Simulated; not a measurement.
A 6-atom cell of MoSe₂ started from a crystallographic database, relaxed with r2SCAN+rVV10 in a PAW code. Space group P6_3/mmc (No. 194), hexagonal; a = 3.305 Å, c = 13.093 Å in the conventional setting, 20.65 Å³ an atom. Mo has 6 Se at 2.53 Å; Se has 3 Mo at 2.53 Å.

The axes x, y and z are those of this cell:
```
Mo Se
1.0
     3.30534    0.00000    0.00000
    -1.65267    2.86251    0.00000
     0.00000    0.00000   13.09337
Mo Se
2 4
Direct
  0.33333 0.66667 0.25000
  0.66667 0.33333 0.75000
  0.33333 0.66667 0.62342
  0.66667 0.33333 0.12342
  0.33333 0.66667 0.87658
  0.66667 0.33333 0.37658
```

Unstrained: The PBE gap is indirect, 0.888 eV (Γ to Γ–K (0.55 of the way from Γ)), below the direct gap of 1.395 eV at K. With r2SCAN the valence top lies at Γ and the conduction bottom at Γ–K (0.55 of the way from Γ), 1.003 eV higher; the smallest vertical gap, at K, is 1.492 eV. HSE06 gives an indirect gap of 1.391 eV, from Γ to Γ–K (0.55 of the way from Γ); the least direct gap is 1.829 eV at K. Meshes: PBE 12×12×2, r2SCAN 12×12×2, HSE06 6×6×2. Strains are changes of length per length. After each strain the atoms were relaxed again with r2SCAN+rVV10 within the symmetry that the strain leaves, so tilts or polar shifts that break it weren't tested; points keep the names that they have in the unstrained zone. Spin-unpolarised throughout; all numbers are computed.

Question: Estimate what epitaxial -2.69 % in the xy plane, free normal strain +1.34 % does to the gap.

Answer: PBE: the gap goes from 0.888 to 1.005 eV (+0.117 eV). r2SCAN: the gap goes from 1.003 to 1.133 eV (+0.130 eV). HSE06: the gap goes from 1.391 to 1.506 eV (+0.115 eV); the edges go from Γ → Γ–K (0.55) to K → Γ–K (0.55).

Question: Apply uniaxial +3.83 % along x, other directions held. How far does the gap move, against the unstrained cell?

Answer: PBE: the gap goes from 0.888 to 0.777 eV (-0.111 eV); the edges go from Γ → Γ–K (0.55) to Γ → Γ–K (0.97); with r2SCAN the top three valence levels at Γ, grouped 1+1+1 from the top over 1018 meV, become 1+1+1 over 921 meV. r2SCAN: the gap goes from 1.003 to 0.836 eV (-0.167 eV); the edges go from Γ → Γ–K (0.55) to Γ → Γ–K (0.97). HSE06: the gap goes from 1.391 to 1.193 eV (-0.198 eV); the edges go from Γ → Γ–K (0.55) to Γ → Γ–K (0.97).

Question: Apply uniaxial -2.18 % along z, other directions held. How far does the gap move, against the unstrained cell?

Answer: PBE: the gap goes from 0.888 to 0.776 eV (-0.112 eV); with r2SCAN the top three valence levels at Γ, grouped 1+1+1 from the top over 1018 meV, become 1+1+1 over 1114 meV. r2SCAN: the gap goes from 1.003 to 0.890 eV (-0.113 eV). HSE06: the gap goes from 1.391 to 1.263 eV (-0.128 eV).

Spin-orbit coupling is left out.

Where an edge lies off the special points, it is a point of the mesh or the k point where a search put PBE's edge or least direct gap, reused for the other functionals, whose own edges may lie a little apart.

The meshes of the hybrids are coarse, so their gaps aren't converged to the digits shown.

The splittings at Γ are without spin-orbit coupling, which regroups them where it is of like size or larger.

Wall-clock times with 6 atoms in the input: PBE single point (4 runs), 4 to 8.9 s each; r2SCAN single point (4 runs), 11 to 25 s each; HSE06 single point (4 runs), 1.9 to 2.7 min each. They ran on 4 threads of Arm Neoverse V1. Launch command: `dft run input.yaml --threads 4 --pin off --max-ram 5529MiB --backend cpu --events-out ev --progress --plain --runs-dir out`. Each time covers all that its run computed. The hosts were shared with other jobs. The program was a development build.
